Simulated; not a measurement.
YZn: distorted cells

All numbers below come from DFT PBEsol, scalar-relativistic, plane waves, PAW.

Settings: cutoff 420 eV, Γ-centred mesh 12×12×12 on the computed 2-atom cell, Gaussian smearing of 0.10 eV; no spin polarisation.

Reference cell:

```
Y Zn
1.0
     0.00000    2.96299    2.96299
     2.96299    0.00000    2.96299
     2.96299    2.96299    0.00000
Y Zn
1 1
Direct
  0.00000 0.00000 0.00000
  0.50000 0.50000 0.50000
```

Each variant moves atoms of this cell by the vectors given, if any (Å), and then applies a symmetric strain (tensor components, Cartesian axes). The reference cell isn't relaxed at this level. Energies are per atom at zero smearing, counted from the lowest variant. Pressure is positive in compression.

1. strain (xx yy zz yz xz xy, %) 4.54 4.54 4.54 0.00 0.00 0.00
2. strain (xx yy zz yz xz xy, %) -0.27 -0.27 -0.27 0.00 0.00 0.00
3. strain (xx yy zz yz xz xy, %) 1.93 1.93 1.93 0.00 0.00 0.00
4. strain (xx yy zz yz xz xy, %) -3.82 -1.88 -2.75 0.00 -0.40 0.00; moves: Y1 (0.000, 0.030, 0.000); Zn2 (0.000, -0.030, 0.000)
5. strain (xx yy zz yz xz xy, %) 3.32 3.32 3.32 -1.00 -1.00 -1.00
6. strain (xx yy zz yz xz xy, %) -3.60 -3.60 -3.60 0.00 0.00 0.00

| result | ΔE (meV/atom) | P (GPa) | largest force (eV/Å) |
| --- | --- | --- | --- |
| A | 123.8 | -7.23 | 0.00 |
| B | 0.0 | -2.18 | 0.00 |
| C | 9.9 | 3.98 | 0.00 |
| D | 3.9 | 2.35 | 0.19 |
| E | 79.5 | -6.27 | 0.00 |
| F | 39.9 | -4.95 | 0.00 |

Question: Which variant gave which result?

Answer: A is 1, B is 2, C is 6, D is 4, E is 5, F is 3. The pressure falls as the cell grows: from the smallest volume to the largest the variants are 6, 4, 2, 3, 5, 1.

Timing: 6 timed runs behind this (PBEsol single point; inputs of 2 atoms) took 3.2 to 35 s of wall time each (median 4.4 s), on one thread (processor not recorded). The program was a development build.
